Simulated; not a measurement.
The system is LaSi3Ir.

```xyz
5
Lattice="-2.1390 2.1390 4.9150 2.1390 -2.1390 4.9150 2.1390 2.1390 -4.9150" Properties=species:S:1:pos:R:3 pbc="T T T"
Ir    0.0000    0.0000    6.4416
La    0.0000    0.0000    0.0000
Si    0.0000    0.0000    4.0421
Si    2.1390    0.0000    2.5705
Si    0.0000    2.1390    2.5705
```

- Program: an electronic-structure code
- Task: relaxation of cell and atoms
- Functional: revPBE
- Potentials or basis: built-in PAW
- Cutoff: 420 eV (not typed: the program's choice for these potentials)
- k mesh: 9 × 9 × 9
- Occupations: fermi-dirac, width 0.05 eV
- Spin: no spin polarisation

At the start: volume 17.99 Å³/atom.

Question: How do energy, volume and symmetry change on relaxing?

Answer: It ends after 7 steps and the volume is 18.50 Å³/atom (+2.8 %); space group I4mm (No. 107, to 0.05 Å).

Step by step:
```
step  energy change (eV)  largest force (eV/Å)  volume (Å³)
   1              0.0000                0.4234        89.95
   2             -0.0302                0.1485        93.31
   3             -0.0344                0.0515        92.59
   4             -0.0347                0.0281        92.48
   5             -0.0347                0.0139        92.54
   6             -0.0347                0.0006        92.51
   7             -0.0352                0.0006        92.51
```

Final structure:
```xyz
5
Lattice="-2.1579 2.1579 4.9667 2.1579 -2.1579 4.9667 2.1579 2.1579 -4.9667" Properties=species:S:1:pos:R:3 pbc="T T T"
Ir    0.0000    0.0000    6.4986
La    0.0000    0.0000   -0.0138
Si    0.0000    0.0000    4.0959
Si    2.1579    0.0000    2.6043
Si    0.0000    2.1579    2.6043
```

Caveat: the plane-wave basis is chosen anew once the cell has moved, so the energies of steps on either side of that aren't comparable; the PAW data sets come from PBE, with cores solved anew for the run's functional, which leaves a small shift of forces and pressure.

The revPBE cell relaxation behind this (5 atoms in its input) took 29 s on 2 threads of Intel Xeon 6975P-C (Granite Rapids), with a peak memory of 0.54 GiB. Command: `dft run input.yaml --threads 2 --pin off --max-ram 5632MiB --backend cpu --events-out ev --progress --plain --runs-dir out`. The host was shared, so the time is rough. The program was a development build.
